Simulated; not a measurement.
## Response of Cu3N to small distortions

```yaml
crystal:
  lattice:
    - [3.81400, 0.00000, 0.00000]
    - [0.00000, 3.81400, 0.00000]
    - [0.00000, 0.00000, 3.81400]
  atoms:
    - { symbol: Cu, position: [0.50000, 0.00000, 0.00000] }
    - { symbol: Cu, position: [0.00000, 0.50000, 0.00000] }
    - { symbol: Cu, position: [0.00000, 0.00000, 0.50000] }
    - { symbol: N, position: [0.00000, 0.00000, 0.00000] }
```

Atom numbers follow the list: Cu1, Cu2, Cu3, N4.

The cell comes from COD entry 1536894, which wasn't checked; take it as a given geometry.

Theory: DFT, PBEsol, all-electron PAW with datasets made for the crystal, scalar-relativistic.

Settings: a Γ-centred 10×10×10 k mesh, Fermi–Dirac smearing of 0.08 eV, cutoff 460 eV (chosen by the program for this cell), no spin polarisation.

The unchanged cell is at -4.83 GPa.

Semilocal functionals give too small gaps.

x, y and z are the Cartesian axes of the cell as listed; fractional coordinates follow a strain, and an engineering shear is twice the off-diagonal strain component.

Vzz stands for the principal value of largest size of the field-gradient tensor, whatever its axis.

(1) With this change (equal xy, yz and zx engineering shear strains of -2 %), what becomes of the energy and stress and field gradients?

(2) With this change (equal xy, yz and zx engineering shear strains of -1 %), what becomes of the energy and stress and field gradients?

With equal xy, yz and zx engineering shear strains of +1 %: energy change under 1 meV/atom; stress change (xx, yy, zz, yz, xz, xy) 0.01, 0.01, 0.01, -0.20, -0.20, -0.20 GPa, compression positive; Vzz in 10²¹ V/m²: Cu1 -4.02 → -4.02 (η = 0.01), N4 0 → 0.11 (η = 0.00).

(3) With this change (equal xy, yz and zx engineering shear strains of +2 %), what becomes of the energy and stress and field gradients?

Answers

(1) Energy change under 1 meV/atom; stress change (xx, yy, zz, yz, xz, xy) 0.02, 0.02, 0.02, 0.38, 0.38, 0.38 GPa, compression positive; Vzz in 10²¹ V/m²: Cu1 -4.02 → -4.02 (η = 0.01), N4 0 → -0.21 (η = 0.00).

(2) Energy change under 1 meV/atom; stress change (xx, yy, zz, yz, xz, xy) 0.01, 0.01, 0.01, 0.19, 0.19, 0.19 GPa, compression positive; Vzz in 10²¹ V/m²: Cu1 -4.02 → -4.02 (η = 0.01), N4 0 → -0.11 (η = 0.00).

(3) Energy change under 1 meV/atom; stress change (xx, yy, zz, yz, xz, xy) 0.02, 0.02, 0.02, -0.40, -0.40, -0.40 GPa, compression positive; Vzz in 10²¹ V/m²: Cu1 -4.02 → -4.02 (η = 0.01), N4 0 → 0.22 (η = 0.00).

Timing: 5 timed runs behind this (inputs of 4 atoms) took 40 to 50 s of wall time each (median 44 s), on one thread of Arm Neoverse V1 or Arm Neoverse V2. Launch command: `dft run input.yaml --threads 1 --pin off --max-ram 4096MiB --backend cpu --events-out ev --progress --plain --runs-dir out`. The hosts were shared with other jobs. The program was a development build.
